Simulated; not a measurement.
The system is CaMn2As2.

```
CELL_PARAMETERS angstrom
4.00034 0.00000 0.00000
-2.00017 3.46439 0.00000
0.00000 0.00000 6.99554
ATOMIC_POSITIONS crystal
As 0.33333 0.66667 0.27090
As 0.66667 0.33333 0.72910
Mn 0.66667 0.33333 0.38413
Mn 0.33333 0.66667 0.61587
Ca 0.00000 0.00000 0.00000
```

The cell is a database's computed one.

A run of the program on this cell left the log below. Logs are shortened: lines on timing, memory, paths and dates and some standing lists are left out, and cuts for length are marked.

```text
Warning: RAYON_NUM_THREADS=2 ignored (pool sized by the plan → 2); use --threads N
Engine: dft, aarch64-unknown-linux-gnu
Pseudopotentials: kind: paw
Pseudopotential: As, paw, valence charge 15, recommended cutoff 420 eV (normal), As.paw
Pseudopotential: Mn, paw, valence charge 15, recommended cutoff 420 eV (normal), Mn.paw
Pseudopotential: Ca, paw, valence charge 10, recommended cutoff 420 eV (normal), Ca.paw
Functional definition: PBE
  parameter kappa = 0.804
  parameter beta = 0.06672455060314922
  exchange = pbe_x(kappa = kappa, mu = beta*pi^2/3)
  correlation = pbe_c(beta = beta)
Crystal: 5 atoms, lattice volume = 96.949 Å³
Basis set: ecut = 420 eV, 1919 PW (Γ), exchange–correlation on 54×54×96 points (8 copies of the dense FFT grid, shifted against one another)
Bands: 47, of which v1, the nominal top of the filled ones, is band 35 counted from 1 (34 counted from 0)
Symmetry: 12 space group operations
Space group: P-3m1 (ITA 164), of the structure as read, at distance tolerance 4.6e-5 Å
Magnetic group: BNS 164.85 (UNI 1315), of the structure as read, at distance tolerance 4.6e-5 Å
k-points: 35 of 256
Non-local potential: As, projectors of the file, l = 0: 2, l = 1: 2, l = 2: 3, l = 3: 1
Non-local potential: Mn, projectors of the file, l = 0: 3, l = 1: 2, l = 2: 3, l = 3: 1
Non-local potential: Ca, projectors of the file, l = 0: 3, l = 1: 2, l = 2: 2
PAW form: soft (Blöchl's): semilocal exchange-correlation on the pseudo side does not see the compensation charge
PAW one-centre angular grid: As, 590 points (default); XC on 64 Gauss nodes
[... 37 lines left out ...]
Fermi energy:    11.263282 eV
--- Per-component energies (eV) ---
  E_band       = -1116.558741
  E_kinetic    = 1097.985457
  E_local      = -9459.103572  (includes V_loc(G=0)·N_el)
  E_nonlocal   = -787.062630
  E_hartree    = 4430.744301
  E_xc         = -523.745173
  E_vxc        = -621.831963  (∫ρ·V_xc dr)
  E_paw        = -7135.041155  (= ΣΔE_a)
  E_vpaw       = -208.047950  (= ΣTr[D̂ρ^β])
  E_aug_tail   = -0.000008  (compensation charges beyond the density's cutoff)
  E_ewald      = -6952.889922
  E_smearing   = -0.028491  (= −TS)
  E_closure    = 0.000000  (closes the sum)
  Σ components = -19329.141192   (vs F -19329.141192, Δ=0.00e0)
--- Forces (eV/Å), atoms counted from 1 ---
  atom   1  As    -0.00000000     0.00000000     0.04501959
  atom   2  As     0.00000000    -0.00000000    -0.04501959
  atom   3  Mn     0.00000000    -0.00000000     0.03542379
  atom   4  Mn    -0.00000000     0.00000000    -0.03542379
  atom   5  Ca    -0.00000000     0.00000000    -0.00000000
  max |Σ_I F_I| component: 2.08e-17 eV/Å
--- Stress (GPa, compression-positive) ---
       -0.670894      -0.000000       0.000000
       -0.000000      -0.670894      -0.000000
        0.000000      -0.000000      -0.432771
  P = ⅓ Tr σ = -0.5915 GPa (-5.915 kbar)
--- Band table (eV; the first three rows and the last of 70) ---
  k-point 0 ↑: bands = ["-69.0427", "-69.0277", "-37.8829", "-37.8829", "-37.8388", "-37.8388", "-37.6983", "-37.6567", "-29.6012", "-24.0257", "-24.0242", "-24.0229", "-24.0229", "-24.0227", "-24.0227", "-24.0074", "-24.0074", "-24.0070", "-24.0070", "-10.6728", "-10.6099", "-10.6099", "-0.8411", "0.2375", "6.1891", "7.5974", "7.5974", "7.6163", "7.8678", "7.8678", "9.2965", "9.2965", "9.8114", "10.2299", "10.2299", "12.1213", "12.1213", "13.1478", "13.1741", "13.5332", "13.5332", "14.0939", "14.5855", "14.5855", "14.9985", "15.4196", "15.4196"]
  k-point 1 ↑: bands = ["-69.0427", "-69.0277", "-37.8829", "-37.8829", "-37.8388", "-37.8388", "-37.6983", "-37.6567", "-29.6012", "-24.0258", "-24.0242", "-24.0229", "-24.0229", "-24.0227", "-24.0227", "-24.0073", "-24.0073", "-24.0070", "-24.0070", "-10.6732", "-10.6099", "-10.6099", "-0.7350", "0.0853", "6.3614", "7.5508", "7.5508", "7.5999", "7.9130", "7.9130", "9.3369", "9.3369", "9.7989", "10.1990", "10.1990", "11.9329", "12.2075", "12.2075", "13.1901", "13.1901", "14.1307", "14.6551", "14.6551", "14.7967", "14.8605", "15.8349", "15.8349"]
  k-point 2 ↑: bands = ["-69.0427", "-69.0277", "-37.8829", "-37.8829", "-37.8388", "-37.8388", "-37.6983", "-37.6567", "-29.6012", "-24.0258", "-24.0241", "-24.0228", "-24.0228", "-24.0228", "-24.0228", "-24.0072", "-24.0072", "-24.0071", "-24.0071", "-10.6735", "-10.6099", "-10.6099", "-0.5697", "-0.1246", "6.5543", "7.5140", "7.5140", "7.5669", "7.9486", "7.9486", "9.3793", "9.3793", "9.7866", "10.1668", "10.1668", "11.4508", "12.3562", "12.3562", "12.8538", "12.8538", "14.2837", "14.6157", "14.6670", "14.6670", "15.9653", "16.4384", "16.4384"]
  k-point 34 ↓: bands = ["-66.2284", "-66.2260", "-35.1621", "-35.1563", "-35.0315", "-34.9961", "-34.9869", "-34.9649", "-29.5956", "-24.0442", "-24.0440", "-24.0432", "-24.0429", "-24.0376", "-24.0374", "-24.0294", "-24.0291", "-24.0291", "-24.0289", "-10.6983", "-10.6670", "-10.6572", "0.3958", "0.5251", "6.7763", "6.8788", "7.7577", "7.8405", "8.8315", "8.8454", "10.5403", "11.0506", "11.2175", "11.2727", "12.1431", "12.4845", "12.5815", "12.9900", "13.2153", "13.6936", "14.7148", "15.1590", "15.6577", "16.3321", "16.9537", "17.1063", "17.3933"]
```

Problem. What input gives this log?

Solution. Single point with PBE, collinear spin, ferromagnetic start. The files as run (others can give the same):

input.yaml
```yaml
crystal:
  lattice:
    - [4.0003377127, 0.0, 0.0]
    - [-2.0001688564, 3.4643940829, 0.0]
    - [0.0, 0.0, 6.995535]
  atoms:
    - { symbol: As, position: [0.3333333333, 0.6666666667, 0.270901] }
    - { symbol: As, position: [0.6666666667, 0.3333333333, 0.729099] }
    - { symbol: Mn, position: [0.6666666667, 0.3333333333, 0.384131], spin: 4.0 }
    - { symbol: Mn, position: [0.3333333333, 0.6666666667, 0.615869], spin: 4.0 }
    - { symbol: Ca, position: [0.0, 0.0, 0.0] }
hamiltonian:
  xc: pbe
  pseudopotentials: { kind: paw }
magnetization:
  spin_polarized: true
kpoints:
  mp_grid: { grid: [8, 8, 4] }
scf:
  occupations: { method: fermi_dirac, width: 0.05 }
output:
  forces: true
  stress: true
  eigenvalues: true
```

Potentials or basis: built-in PAW.
The run is started by
```sh
$ dft run input.yaml --threads 2 --pin off --max-ram 5120MiB --backend cpu --events-out ev --progress --plain --runs-dir out
```

Caveat: the magnetic or orbital state may not be the lowest; only a ferromagnetic start was run, and an antiferromagnetic order may lie lower in energy.

Cost: the PBE single point behind this (5 atoms in its input) took 14 s of wall time on 2 threads of Arm Neoverse V1, with a peak memory of 0.55 GiB. The host was shared, and the program was a development build.
